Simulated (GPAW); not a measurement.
The system is TiRh.

```xyz
2
Lattice="2.9880 0.0000 0.0000 0.0000 2.9880 0.0000 0.0000 0.0000 3.3500" Properties=species:S:1:pos:R:3 pbc="T T T"
Rh    0.0000    0.0000    0.0000
Ti    1.4940    1.4940    1.6750
```

```yaml
Program: GPAW 26.7.0
Task: relaxation of cell and atoms
Functional: PBEsol
Potentials_or_basis: PAW data sets generated in the run's folder for this functional
Cutoff: 600 eV
Basis: pw
k_mesh: 8 × 8 × 7
Occupations: fermi-dirac, width 0.05 eV
Spin: no spin polarisation
```

At the start: pressure -6.0 GPa; volume 14.95 Å³/atom.

Problem. Where does the relaxation end?

Solution. Over 5 steps the energy falls by 10.0 meV/atom and the volume is 14.49 Å³/atom (-3.1 %); space group P4/mmm (No. 123, to 0.05 Å).

The path:
| step | energy change (eV) | largest force (eV/Å) | pressure (GPa) | volume (Å³) |
| --- | --- | --- | --- | --- |
| 1 | 0.0000 | 0.0000 | -5.96 | 29.91 |
| 2 | -0.0101 | 0.0000 | -3.74 | 29.55 |
| 3 | -0.0158 | 0.0000 | 0.39 | 28.95 |
| 4 | -0.0162 | 0.0000 | 0.32 | 28.96 |
| 5 | -0.0200 | 0.0000 | -0.01 | 28.97 |

Final structure:
```yaml
crystal:
  lattice:
    - [2.92198, 0.00000, 0.00000]
    - [0.00000, 2.92198, 0.00000]
    - [0.00000, 0.00000, 3.39333]
  atoms:
    - { symbol: Rh, position: [0.00000, 0.00000, 0.00000] }
    - { symbol: Ti, position: [0.50000, 0.50000, 0.50000] }
```

Caveat: the real-space grid changes only in steps as the cell moves.

Cost: the PBEsol cell relaxation behind this (2 atoms in its input) took 3.2 min (wall time) on one thread of Intel Xeon Platinum 8259CL (Skylake/Cascade Lake). The host was shared, so the time is rough.
